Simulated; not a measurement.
A plane-wave DFT run (scalar-relativistic PAW potentials unless the input names others): input and command.

```yaml
crystal:
  lattice:
    - [-2.85000931, 2.85000931, 3.20626048]
    - [2.85000931, -2.85000931, 3.20626048]
    - [2.85000931, 2.85000931, -3.20626048]
  atoms:
    - { symbol: Mo, position: [0.0, 0.0, 0.0] }
basis:
  ecutwfc: 650.0
kpoints:
  mp_grid: { grid: [22, 22, 22] }
hamiltonian:
  xc: lda
scf:
  occupations: { method: gaussian, width: 0.15 }
  max_iter: 100
output:
  forces: true
  eigenvalues: true
  stress: true
```

```bash
dft run input.yaml --threads 1 --pin off --max-ram 2560MiB --backend cpu --events-out ev --progress --plain --runs-dir out
```

Abridged log:
```
Basis set: ecut = 650 eV, 3913 PW (Γ)
Bands: 11, of which v1, the nominal top of the filled ones, is band 7 counted from 1 (6 counted from 0)
Symmetry: 16 space group operations
k-points: 834 of 10648
SCF iter   1: F=—  HF=-4832.312876 eV  |F-HF|=—  |Δ(HF+E_count)|=         —  Δρ=7.21e-3  dr2=8.47e-2  ethr=1.77e-3  ⟨swp⟩=3.4  Hψ=45891  notcnv=0
SCF iter   2: F=—  HF=-4832.301287 eV  |F-HF|=—  |Δ(HF+E_count)|=   1.16e-2  Δρ=4.32e-3  dr2=1.68e-2  ethr=6.05e-4  ⟨swp⟩=1.0  Hψ=15846  notcnv=0
SCF iter   3: F=—  HF=-4832.320832 eV  |F-HF|=—  |Δ(HF+E_count)|=   1.95e-2  Δρ=1.75e-2  dr2=2.31e-1  ethr=1.20e-4  ⟨swp⟩=2.1  Hψ=15739  notcnv=0  recentre
SCF iter   4: F=—  HF=-4832.299933 eV  |F-HF|=—  |Δ(HF+E_count)|=   2.09e-2  Δρ=1.89e-3  dr2=4.32e-3  ethr=1.20e-4  ⟨swp⟩=2.0  Hψ=15638  notcnv=0
SCF iter   5: F=—  HF=-4832.299489 eV  |F-HF|=—  |Δ(HF+E_count)|=   4.44e-4  Δρ=3.00e-4  dr2=9.85e-5  ethr=3.08e-5  ⟨swp⟩=1.0  Hψ=9174  notcnv=0
SCF iter   6: F=—  HF=-4832.299562 eV  |F-HF|=—  |Δ(HF+E_count)|=   7.30e-5  Δρ=9.04e-5  dr2=1.18e-5  ethr=7.04e-7  ⟨swp⟩=2.6  Hψ=13764  notcnv=0
SCF iter   7: F=—  HF=-4832.299562 eV  |F-HF|=—  |Δ(HF+E_count)|=   1.91e-7  Δρ=2.48e-5  dr2=6.11e-7  ethr=8.41e-8  ⟨swp⟩=2.8  Hψ=16259  notcnv=0
SCF iter   8: F=-4832.299563 eV  HF=-4832.299563 eV  |F-HF|=1.29e-8  |Δ(HF+E_count)|=   6.27e-7  Δρ=6.29e-6  dr2=3.19e-8  ethr=7.14e-10  ⟨swp⟩=5.3  Hψ=42771  notcnv=0
SCF 1 converged in 8 iterations: F = -4832.299563 eV  dr2 = 3.19e-8
SCF converged after 8 iterations
Free energy (F): -4832.299563 eV
Harris-Foulkes:  -4832.299563 eV  (|F-HF|=1.29e-8)
Internal energy: -4832.039410 eV  (E = F + TS)
E sigma→0 (E₀):  -4832.169487 eV
Entropy (-TS):   -0.260153 eV (-260.153 meV/atom)
Fermi energy:    -0.439140 eV
--- Forces (eV/Å), atoms counted from 1 ---
  atom   1  Mo     0.00000000     0.00000000     0.00000000
--- Stress (GPa, compression-positive) ---
       -3.710900       0.000000       0.000000
        0.000000      -3.710900       0.000000
        0.000000       0.000000      -3.760689
  P = ⅓ Tr σ = -3.7275 GPa (-37.275 kbar)
```

The run was meant for a cell not far from equilibrium. What is wrong with this input?

The fault is a lattice typed in bohr (lattice vectors times 1.890). Setting it back cures it. The run converged all the same, with an energy at zero smearing 10.6 eV/atom above the reference's, pressure -3.73 GPa, largest force 0.000 eV/Å, no gap on the mesh, so convergence alone doesn't show that an input is right. A reference run of the cell with lattice vectors -1.5082 1.5082 1.6967; 1.5082 -1.5082 1.6967; 1.5082 1.5082 -1.6967 Å and the atoms in their places converged with pressure -5.18 GPa, largest force 0.000 eV/Å, no gap on the mesh.

Time: 90 s on 1 thread of Intel(R) Xeon(R) Processor @ 2.70GHz, with other jobs on the host, peak memory 1.7 GiB.